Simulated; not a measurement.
Runs of the program on BW. It takes space group Cmcm (No. 63, orthorhombic). The conventional cell has a = 3.162 Å, b = 8.482 Å, c = 3.095 Å, α = 90.00°, β = 90.00°, γ = 90.00°. W (site symmetry m2m) is surrounded by 7 B at 2.32 to 2.50 Å. B (site symmetry m2m) has 2 B at 1.86 Å as nearest neighbours. The cell comes from a database or a generator and needn't be the stable form of this composition.

```tsv
level	share of exact exchange	gap on the mesh (eV)	pressure (GPa)	largest force (eV/Å)
r2SCAN0 form with a typed share of exact exchange	0.5	none	-12.1	0.18
r2SCAN0 form with a typed share of exact exchange	0.1	none	-3.4	0.08
r2SCAN0	0.25	none	(b)	(a)
r2SCAN0 form with a typed share of exact exchange	0.35	none	-8.9	0.14
r2SCAN0 form with a typed share of exact exchange	0	none	-1.1	0.07
r2SCAN0 form with a typed share of exact exchange	0.15	none	-4.5	0.09
```

Alike in all rows: task single point; potentials or basis built-in PAW; no spin polarisation; cell as given; k mesh 5 × 5 × 5; cutoff (eV) 500; smearing fermi-dirac 0.05 eV; the mesh is coarse, so values aren't converged.

Question: Estimate the missing entries.

Answer: (a) 0.12; (b) -6.7.

Caveats: all runs use coarse meshes; the PAW data sets come from PBE, with cores solved anew for the run's functional, which leaves a small shift of forces and pressure; the thresholds are loose for stress (some runs).

A k mesh can miss the band edges, and the runs leave out spin-orbit coupling on W.

A gap of «none» marks a metal or a gap under the smearing width.

Cost: 6 timed runs behind this (inputs of 4 atoms) needed 1.7 to 46 s of wall time each (median 35 s), on 2 threads of Intel Xeon Platinum 8488C (Sapphire Rapids). Of these: r2SCAN0 single point, 37 s. Launch command: `dft run input.yaml --threads 2 --pin off --max-ram 5632MiB --backend cpu --events-out ev --progress --plain --runs-dir out`. The hosts were shared, so the times are rough. The program was a development build.
